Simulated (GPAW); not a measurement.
MgCdS2:

```
Cd S Mg
1.0
     3.80768    0.00000    0.00000
     0.00000    3.80768    0.00000
     0.00000    0.00000    5.38570
Cd S Mg
1 2 1
Direct
  0.00000 0.00000 0.00000
  0.50000 0.50000 0.00000
  0.00000 0.00000 0.50000
  0.50000 0.50000 0.50000
```

The cell comes from a database or a generator and needn't be the stable form of this composition.

| Quantity | Value |
| --- | --- |
| Program | GPAW 26.7.0 |
| Task | relaxation of cell and atoms |
| Functional | PBEsol |
| Dispersion | D3 |
| Potentials or basis | PAW data sets generated in the run's folder for this functional |
| Cutoff | 800 eV |
| Basis | pw |
| k mesh | 5 × 5 × 4 |
| Occupations | fermi-dirac, width 0.05 eV |
| Spin | no spin polarisation |

At the start: pressure -4.6 GPa; volume 19.52 Å³/atom.

Q: How do energy, volume and symmetry change on relaxing?

A: Over 4 steps the energy falls by 17.0 meV/atom and the volume is 18.39 Å³/atom (-5.8 %); space group P4/mmm (No. 123, to 0.05 Å).

Step by step:
```tsv
step	energy change (eV)	largest force (eV/Å)	pressure (GPa)	volume (Å³)
1	0.0000	0.0000	-4.62	78.08
2	-0.0128	0.0000	-4.21	77.61
3	-0.0678	0.0000	0.35	73.26
4	-0.0681	0.0000	-0.02	73.56
```

Final structure:
```xyz
4
Lattice="3.7334 0.0000 0.0000 0.0000 3.7334 0.0000 0.0000 0.0000 5.2779" Properties=species:S:1:pos:R:3 pbc="T T T"
Cd    0.0000    0.0000    0.0000
S     1.8667    1.8667    0.0000
S     0.0000    0.0000    2.6390
Mg    1.8667    1.8667    2.6390
```

Caveat: the real-space grid changes only in steps as the cell moves.

Time and hardware: the PBEsol+D3 cell relaxation behind this (4 atoms in its input) needed 2.2 min of wall time on one thread of Arm Neoverse V1. The host was shared with other jobs.
